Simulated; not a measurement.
## Several inputs for H₄NF

Cell: a Materials Project structure (computed, not necessarily an observed phase), atoms as given.

Space group P6_3mc (No. 186); a = 4.4077, c = 7.1363 Å, γ = 120.00°.

| site | Wyckoff | site symmetry | x | y | z |
| --- | --- | --- | --- | --- | --- |
| H1 | 6c | .m. | 0.5379 | 0.0758 | 0.9231 |
| H3 | 2b | 3m. | 0.3333 | 0.6667 | 0.2286 |
| N | 2b | 3m. | 0.3333 | 0.6667 | 0.3747 |
| F | 2b | 3m. | 0.3333 | 0.6667 | 0.9976 |

One atom of each set is listed.

Reference run. Computed with an electronic-structure code: DFT, PBE, plane waves and PAW, scalar-relativistic, 420 eV cutoff, Γ-centred 6×6×4 k-points, Fermi–Dirac smearing 0.02 eV.

It gives V_zz (10²¹ V/m²) H1 2.47 (η 0.00), among others. Each of these runs changes the input as listed (caps on SCF iterations aside):

A. hamiltonian.pseudopotentials: {kind: paw} → {kind: nc, accuracy: standard}; scf.algorithm: not typed → direct_min
B. basis.ecutwfc: not typed → 800 eV

(1) How does each run end, and how far do the gradients move?

## Answers

(1) 

```
run  H1 V_zz (η)  largest change of a gradient tensor, all atoms                                                                                                                                                                               note
  A            –                                               –  refused: output.efg without hamiltonian.pseudopotentials.kind: paw|paw_fr|all_electron or hamiltonian.pseudopotentials.kind: all_electron — the all-electron EFG reconstruction …
  B  2.42 (0.00)                                            0.05                                                                                                                                                                          converged
```

Run B moves a gradient tensor by up to 0.05, on H1 (V_zz from 2.47 to 2.42).

On the reference run: The largest force is 0.3 eV/Å, so the atoms aren't at the calculated equilibrium and relaxing them would move these values. The lattice is static: at room temperature ammonium may turn and average the couplings of its hydrogen.
